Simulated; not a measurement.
## ZrRh₃: what symmetry allows forces and stress to be

```yaml
crystal:
  lattice:
    - [3.92000, 0.00000, 0.00000]
    - [0.00000, 3.92000, 0.00000]
    - [0.00000, 0.00000, 3.92000]
  atoms:
    - { symbol: Zr, position: [0.00000, 0.00000, 0.00000] }
    - { symbol: Rh, position: [0.05740, 0.50000, 0.50000] }
    - { symbol: Rh, position: [0.50000, 0.00000, 0.50000] }
    - { symbol: Rh, position: [0.50000, 0.50000, 0.00000] }
```

The calculation used an electronic-structure code, DFT PBE, scalar-relativistic, plane waves, PAW.

Cutoff 420 eV; k points 10×10×10 on the computed 4-atom cell (Γ-centred); Gaussian smearing, width 0.10 eV; no spin polarisation.

This distorted cell has space group P4mm, with 8 operations.

Q: Without a calculation: in which directions can each atom feel a force?

A: A force must be left unchanged by every operation that keeps its atom in place, so it lies in the space that those operations leave fixed. Atoms that the group maps onto each other feel forces of one size.
| atom | site symmetry | operations at the site | equivalent to atom | allowed force (Cartesian) |
| --- | --- | --- | --- | --- |
| Zr1 | 4mm | 8 | 1 | along (1.00, 0.00, 0.00) |
| Rh2 | 4mm | 8 | 2 | along (1.00, 0.00, 0.00) |
| Rh3 | 2mm. | 4 | 3 | along (1.00, 0.00, 0.00) |
| Rh4 | 2mm. | 4 | 3 | along (1.00, 0.00, 0.00) |

That leaves 3 independent force components of 12, tied by 1 condition that the forces sum to zero, so 2 remain. A relaxation in this cell that keeps the symmetry moves the atoms in these directions alone.

Q: And the stress tensor?

A: It must be invariant under the point group, which leaves 2 independent components: yz, xz, xy vanish; yy = zz.

Q: Do the computed values obey this?

A: Yes. Forces (eV/Å):
```
Zr1  0.038  0.000  0.000
Rh2 -2.158  0.000  0.000
Rh3  1.060  0.000  0.000
Rh4  1.060  0.000  0.000
```

Stress (GPa, compression positive, xx yy zz yz xz xy): 8.68 8.65 8.65 0.00 0.00 0.00. The program imposes the same operations on density, forces and stress, so this confirms the analysis and is no independent test of the calculation.

Cost: the PBE single point behind this (4 atoms in its input) took 60 s of wall time on one thread (processor not recorded). Launch command: `dft run input.yaml --threads 1 --pin off --max-ram 1331MiB --backend cpu --events-out ev --progress --plain --runs-dir out`. The program was a development build.
